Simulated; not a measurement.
## Al3GaN4: a faulty run and its cure

Intended: Al3GaN4, PBE, plane waves and PAW. The input:

```yaml
crystal:
  lattice:
    - [4.40143853, 0.0, 0.0]
    - [0.0, 4.40143853, 0.0]
    - [0.0, 0.0, 4.40143853]
  atoms:
    - { symbol: Al, position: [0.5, 0.5, 0.0] }
    - { symbol: Al, position: [0.5, 0.0, 0.5], spin: 2.0 }
    - { symbol: Al, position: [0.0, 0.5, 0.5] }
    - { symbol: Ga, position: [0.0, 0.0, 0.0] }
    - { symbol: "N", position: [0.74416343, 0.74416343, 0.25583657] }
    - { symbol: "N", position: [0.74416343, 0.25583657, 0.74416343] }
    - { symbol: "N", position: [0.25583657, 0.74416343, 0.74416343] }
    - { symbol: "N", position: [0.25583657, 0.25583657, 0.25583657] }
basis:
  ecutwfc: 420
kpoints:
  mp_grid: { grid: [6, 6, 6] }
hamiltonian:
  xc: pbe
scf:
  occupations: { method: gaussian, width: 0.02 }
output:
  forces: true
  stress: true
  eigenvalues: true
  populations: true
magnetization:
  spin_polarized: false
```

Command:

```bash
dft run input.yaml --threads 2 --pin off --max-ram 5120MiB --backend cpu --events-out ev --progress --plain --runs-dir out
```

Output, shortened:

```text
Error: inconsistent input (magnetization.spin_polarized): false but per-atom `spin:`, `per_species`, `initial_magnetization`, `magnetic_field`, or `spin_locking` is set
```

Problem. Name the fault and the cure.

Solution. The fault is starting moments without spin polarisation. Moments need two spin channels. The cure is the moments removed, as this run is meant to be without spin (a magnetic crystal would need spin polarisation switched on instead).

Mended input, as a difference:

```diff
 crystal:
   atoms:
-    - { symbol: Al, position: [0.5, 0.0, 0.5], spin: 2.0 }
+    - { symbol: Al, position: [0.5, 0.0, 0.5] }
-magnetization:
-  spin_polarized: false
```

Result of the mended run: a pressure of 4.99 GPa, a largest force of 0.022 eV/Å, a gap on the mesh of 3.46 eV.

Time of the mended run: 6 s on 2 threads of Intel(R) Xeon(R) Processor @ 2.50GHz (Skylake/Cascade Lake), with other jobs on the host, peak memory 0.37 GiB.